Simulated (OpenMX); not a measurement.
# ScB2 (P6/mmm) in OpenMX: reference runs, part 2 of 2

OpenMX 3.8.5. Earlier steps stand in the parts before.

## (3) Single point, PBE (atoms moved at random, drawn with an rms of 0.05 Å)

Contents of ScB2.dat:

```
System.CurrrentDirectory             ./
System.Name                          ScB2
DATA.PATH                            ./DFT_DATA13
level.of.stdout                      1
level.of.fileout                     1
Species.Number                       2
<Definition.of.Atomic.Species
  Sc  Sc7.0-s3p2d2           Sc_PBE13
  B   B7.0-s2p2d1            B_PBE13
Definition.of.Atomic.Species>

Atoms.Number                         3
Atoms.SpeciesAndCoordinates.Unit     FRAC
<Atoms.SpeciesAndCoordinates
    1  Sc    0.0075380000   -0.0071900000   -0.0072680000   5.500  5.500
    2  B     0.6478900000    0.3444210000    0.5006310000   1.500  1.500
    3  B     0.3473200000    0.6610940000    0.4873760000   1.500  1.500
Atoms.SpeciesAndCoordinates>

Atoms.UnitVectors.Unit               Ang
<Atoms.UnitVectors
     3.1500000000    0.0000000000    0.0000000000
    -1.5750000000    2.7279800219    0.0000000000
     0.0000000000    0.0000000000    3.5200000000
Atoms.UnitVectors>

scf.XcType                           GGA-PBE
scf.SpinPolarization                 off
scf.ElectronicTemperature            580.226
scf.energycutoff                     400.0
scf.maxIter                          100
scf.EigenvalueSolver                 band
scf.Kgrid                            11 11 9
scf.Mixing.Type                      rmm-diisk
scf.Init.Mixing.Weight               0.05
scf.Min.Mixing.Weight                0.001
scf.Max.Mixing.Weight                0.3
scf.Mixing.History                   25
scf.Mixing.StartPulay                8
scf.criterion                        1.0e-8
scf.stress.tensor                    on
MD.Type                              nomd
```

Potentials or basis: OpenMX 2013 PBE set, Sc7.0-s3p2d2, B7.0-s2p2d1, grid cutoff 400 Ry.

Run with:

```console
$ openmx ScB2.dat -nt 1 > ScB2.std
```

ScB2.out:

```text
Required cutoff energy (Ryd) for 3D-grids = 400.0000
      Used cutoff energy (Ryd) for 3D-grids = 380.2942, 380.2942, 393.4734
  Num. of grids of a-, b-, and c-axes = 32, 32, 42

  Num.Grid1.    32
  Num.Grid2.    32
  Num.Grid3.    42

  Cell_Volume =    204.122514727985 (Bohr^3)
  GridVol     =      0.004746152221 (Bohr^3)
  Cell vectors (bohr) of the grid cell (gtv)
    gtv_a =  0.186019902001,  0.000000000000,  0.000000000000
    gtv_b = -0.093009951000,  0.161097960741,  0.000000000000
    gtv_c =  0.000000000000,  0.000000000000,  0.158377035233
    |gtv_a| =  0.186019902001
    |gtv_b| =  0.186019902000
    |gtv_c| =  0.158377035233

***********************************************************

***********************************************************
                  SCF history at MD= 1
***********************************************************

   SCF=   1  NormRD=  1.000000000000  Uele= -15.632531808857
   SCF=   2  NormRD=  1.287903859675  Uele= -15.680235508136
   SCF=   3  NormRD=  1.237261052775  Uele= -15.693209275295
   SCF=   4  NormRD=  0.610470853733  Uele= -15.858911741494
   SCF=   5  NormRD=  0.296995821621  Uele= -15.924355173497
   SCF=   6  NormRD=  0.191719277774  Uele= -15.913106256818
   SCF=   7  NormRD=  0.128161881883  Uele= -15.895145652687
   SCF=   8  NormRD=  0.086502444055  Uele= -15.882574818314
   SCF=   9  NormRD=  0.006305836008  Uele= -15.860188464087
   SCF=  10  NormRD=  0.006102133392  Uele= -15.863347332010
   SCF=  11  NormRD=  0.000275750288  Uele= -15.861425339411
   SCF=  12  NormRD=  0.000036976385  Uele= -15.861496462465
   SCF=  13  NormRD=  0.000024149339  Uele= -15.861495711554
   SCF=  14  NormRD=  0.000004391385  Uele= -15.861495922325
   SCF=  15  NormRD=  0.000000739457  Uele= -15.861495776157
   SCF=  16  NormRD=  0.000000206639  Uele= -15.861495775793

***********************************************************
        Total energy (Hartree) at MD = 1
***********************************************************

  Uele.        -15.861495775793

  Ukin.         21.986638005344
  UH0.        -899.532984120234
  UH1.           0.024642004603
  Una.         -30.336558262196
[... 91 lines left out ...]

    1   -2.06444736483049  -2.06444736483049
    2   -1.28388737031399  -1.28388737031399
    3   -1.27179764140183  -1.27179764140183
    4   -1.27137237218077  -1.27137237218077
    5   -0.71793247728803  -0.71793247728803
    6   -0.34946778136731  -0.34946778136731
[... 8 lines left out ...]
   15   -0.01716070927809  -0.01716070927809
   16    0.02070433020289   0.02070433020289
   [... 29 higher levels ...]

***********************************************************
                   Mulliken populations
***********************************************************

  Total spin moment (muB)   0.000000000

                    Up spin      Down spin     Sum           Diff
      1   Sc      5.572205451  5.572205451  11.144410901   0.000000000
      2    B      1.464779714  1.464779714   2.929559429   0.000000000
      3    B      1.463014835  1.463014835   2.926029670   0.000000000

 Sum of MulP: up   =     8.50000 down          =     8.50000
              total=    17.00000 ideal(neutral)=    17.00000

  Decomposed Mulliken populations

    1   Sc          Up spin      Down spin     Sum           Diff
            multiple
  s           0    1.003915840  1.003915840   2.007831681   0.000000000
   sum over m      1.003915840  1.003915840   2.007831681   0.000000000
  s           1    0.241303489  0.241303489   0.482606978   0.000000000
   sum over m      0.241303489  0.241303489   0.482606978   0.000000000
  s           2    0.010759623  0.010759623   0.021519247   0.000000000
   sum over m      0.010759623  0.010759623   0.021519247   0.000000000
   sum over m+mul  1.255978952  1.255978952   2.511957905   0.000000000
  px          0    1.002089666  1.002089666   2.004179333   0.000000000
  py          0    1.002066947  1.002066947   2.004133894   0.000000000
  pz          0    1.003425903  1.003425903   2.006851806   0.000000000
   sum over m      3.007582516  3.007582516   6.015165033   0.000000000
  px          1    0.111469461  0.111469461   0.222938923   0.000000000
  py          1    0.114992742  0.114992742   0.229985484   0.000000000
  pz          1    0.150616945  0.150616945   0.301233889   0.000000000
[... 50 lines left out ...]
   sum over m      1.024873768  1.024873768   2.049747537   0.000000000
  px          1   -0.008053109 -0.008053109  -0.016106217   0.000000000
  py          1   -0.010248285 -0.010248285  -0.020496569   0.000000000
  pz          1   -0.016787603 -0.016787603  -0.033575205   0.000000000
   sum over m     -0.035088996 -0.035088996  -0.070177992   0.000000000
   sum over m+mul  0.989784772  0.989784772   1.979569545   0.000000000
  d3z^2-r^2   0    0.005903749  0.005903749   0.011807499   0.000000000
  dx^2-y^2    0    0.013431296  0.013431296   0.026862592   0.000000000
  dxy         0    0.012693482  0.012693482   0.025386965   0.000000000
  dxz         0    0.008969721  0.008969721   0.017939443   0.000000000
  dyz         0    0.008309625  0.008309625   0.016619250   0.000000000
   sum over m      0.049307874  0.049307874   0.098615747   0.000000000
   sum over m+mul  0.049307874  0.049307874   0.098615747   0.000000000

***********************************************************
       xyz-coordinates (Ang) and forces (Hartree/Bohr)
***********************************************************

<coordinates.forces
  3
    1    Sc    -1.53993   2.70837   3.49442  -0.008176624346  0.004446871755  0.000931864309
    2     B     1.49839   0.93957   1.76222   0.038357771160 -0.017628223832 -0.006820175931
    3     B     0.05283   1.80345   1.71556  -0.030183100145  0.013174978863  0.005818406914
coordinates.forces>

***********************************************************
       Fractional coordinates of the final structure
***********************************************************

     1     Sc     0.00753800000000   0.99281000000000   0.99273200000000
     2      B     0.64789000000000   0.34442100000000   0.50063100000000
     3      B     0.34732000000000   0.66109400000000   0.48737600000000
```

Run time: 2.8 min. Hardware: 1 thread of Arm Neoverse V2, shared host; peak memory 0.87 GiB.

What came out:

```yaml
Free_energy: -1447.9466 eV
Pressure: 0.9 GPa
Largest_force: 2.199 eV/Å
Band_gap_on_the_k_mesh: none (metal or under the smearing width)
```

Forces on the atoms (eV/Å):
```
Sc  -0.420  0.229  0.048
B    1.972 -0.906 -0.351
B   -1.552  0.677  0.299
```

Caveat: the basis of atomic orbitals isn't converged, which shifts pressures, moduli and gaps.
